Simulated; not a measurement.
# LuSb under changes of volume

One of the cells (28.076 Å³/atom); the others are scaled copies at fixed shape and fractional positions:

```xyz
2
Lattice="0.0000 3.0393 3.0393 3.0393 0.0000 3.0393 3.0393 3.0393 0.0000" Properties=species:S:1:pos:R:3 pbc="T T T"
Lu    0.0000    0.0000    0.0000
Sb    3.0393    3.0393    3.0393
```

The cell is a database's computed one.

```yaml
Program: an electronic-structure code
Functional: r2SCAN
Potentials_or_basis: all-electron LAPW, scalar-relativistic
Cutoff: 221 eV (chosen from the basis error)
Basis_error_allowed: 0.001 eV/atom
k_mesh: 8 × 8 × 8
Occupations: fermi-dirac, width 0.05 eV
Spin: no spin polarisation
```

| volume (Å³/atom) | energy over the lowest point (meV/atom) | pressure (GPa) |
| --- | --- | --- |
| 26.391 | 21.92 | 4.5 |
| 26.953 | 9.09 | 2.8 |
| 27.514 | 1.99 | 1.3 |
| 28.076 | 0.00 | -0.1 |
| 28.637 | 2.57 | -1.4 |
| 29.199 | 9.29 | -2.5 |
| 29.760 | ? | ? |

**Question.** What does the run at 29.760 Å³/atom give?

**Answer.** Energy over the lowest point 19.77 meV/atom; pressure -3.5 GPa.

Worked out: A Birch-Murnaghan fit of order 3 (a polynomial in V^(-2/3)) to the other rows has its minimum at 28.03 Å³/atom with B0 = V·E''(V) = 66 GPa and B' = 4.4. It gives 19.67 meV/atom at 29.760 Å³/atom, against the run's 19.77, and -dE/dV = -3.5 GPa, against -3.5.

Energies are extrapolated to zero smearing.

Timing: 7 timed runs behind this (r2SCAN single point; inputs of 2 atoms) needed 5.3 to 6.1 s of wall time each (median 5.9 s), on one thread of AMD EPYC 9R45 (Zen 5). Launch command: `dft run input.yaml --threads 1 --pin off --max-ram 3072MiB --backend cpu --events-out ev --progress --plain --runs-dir out`. The hosts were shared, so the times are rough. The program was a development build.
